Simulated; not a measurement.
The system is TiSi.

```
Ti Si
1.0
     3.79895    0.00000    0.00000
     0.00000    1.80670    2.13948
     0.00000   -1.80670    2.13948
Ti Si
1 1
Direct
  0.00000 0.04484 0.04484
  0.50000 0.55666 0.55666
```

The cell comes from a database or a generator and needn't be the stable form of this composition.

| Property | Result |
| --- | --- |
| Program | unnamed code |
| Task | relaxation of cell and atoms |
| Functional | HSEsol |
| Potentials or basis | built-in PAW |
| Cutoff | 420 eV (not typed: the program's choice for these potentials) |
| k mesh | 4 × 5 × 5 |
| Occupations | fermi-dirac, width 0.05 eV |
| Spin | no spin polarisation |

At the start: volume 14.68 Å³/atom.

Problem. Where does the relaxation end?

Solution. It ends after 7 steps and the volume is 14.28 Å³/atom (-2.8 %); space group Cmmm (No. 65, to 0.05 Å).

Step by step:
| step | energy change (eV) | largest force (eV/Å) | volume (Å³) |
| --- | --- | --- | --- |
| 1 | 0.0000 | 0.0174 | 29.37 |
| 2 | -0.0415 | 0.0600 | 28.35 |
| 3 | -0.0429 | 0.0425 | 28.58 |
| 4 | -0.0439 | 0.0324 | 28.60 |
| 5 | -0.0444 | 0.0010 | 28.55 |
| 6 | -0.0444 | 0.0002 | 28.56 |
| 7 | -0.0442 | 0.0000 | 28.56 |

Final structure:
```cif
data_structure
_symmetry_space_group_name_H-M 'P 1'
_symmetry_Int_Tables_number 1
_cell_length_a 3.6769
_cell_length_b 2.8166
_cell_length_c 2.8166
_cell_angle_alpha 78.247
_cell_angle_beta 90.000
_cell_angle_gamma 90.000
_cell_volume 28.56
loop_
_atom_site_label
_atom_site_type_symbol
_atom_site_fract_x
_atom_site_fract_y
_atom_site_fract_z
_atom_site_occupancy
Ti1 Ti 0.00000 0.05075 0.05075 1
Si1 Si 0.50000 0.55075 0.55075 1
```

Caveat: the k mesh is coarse (spacing up to 0.46 Å⁻¹), so the values aren't converged, least of all with exact exchange; the plane-wave basis is chosen anew once the cell has moved, so the energies of steps on either side of that aren't comparable; the PAW data sets come from PBE, with cores solved anew for the run's functional, which leaves a small shift of forces and pressure.

Time and hardware: the HSEsol cell relaxation behind this (2 atoms in its input) took 75 s (wall time) on one NVIDIA H100 GPU, with 2 threads of AMD EPYC 7R13 (Zen 3). The host was shared with other jobs. The program was a development build.
